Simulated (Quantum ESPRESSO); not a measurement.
**SnAs under changes of volume**

One of the cells (22.918 Å³/atom); the others are scaled copies at fixed shape and fractional positions:

```
Sn As
1.0
     0.00000    2.84050    2.84050
     2.84050    0.00000    2.84050
     2.84050    2.84050    0.00000
Sn As
1 1
Direct
  0.00000 0.00000 0.00000
  0.50000 0.50000 0.50000
```

```yaml
Program: Quantum ESPRESSO 7.5
Functional: PBE
Potentials_or_basis: SSSP 1.3 efficiency PBE
Cutoff: 816 eV
Density_cutoff: 6531 eV
k_mesh: 8 × 8 × 8
Occupations: fermi-dirac, width 0.05 eV
Spin: no spin polarisation
```

```tsv
volume (Å³/atom)	energy over the lowest point (meV/atom)	pressure (GPa)
21.543	89.40	10.9
22.002	61.47	8.7
22.460	?	?
22.918	23.04	4.9
23.377	11.18	3.3
23.835	3.61	1.9
24.294	0.00	0.6
```

Task: What does the run at 22.460 Å³/atom give?

Result: Energy over the lowest point 39.60 meV/atom; pressure 6.7 GPa.

Worked out: A Birch-Murnaghan fit of order 3 (a polynomial in V^(-2/3)) to the other rows has its minimum at 24.55 Å³/atom, just outside them, with B0 = V·E''(V) = 61 GPa and B' = 4.7. It gives 39.60 meV/atom at 22.460 Å³/atom, against the run's 39.60, and -dE/dV = 6.7 GPa, against 6.7.

Energies are extrapolated to zero smearing.

Time and hardware: 7 timed runs behind this (PBE single point; inputs of 2 atoms) took 20 to 23 s of wall time each (median 23 s), on one thread of Arm Neoverse V2. Launch command: `OMP_NUM_THREADS=1 pw.x -in pw.in > pw.out`. The hosts were shared with other jobs.
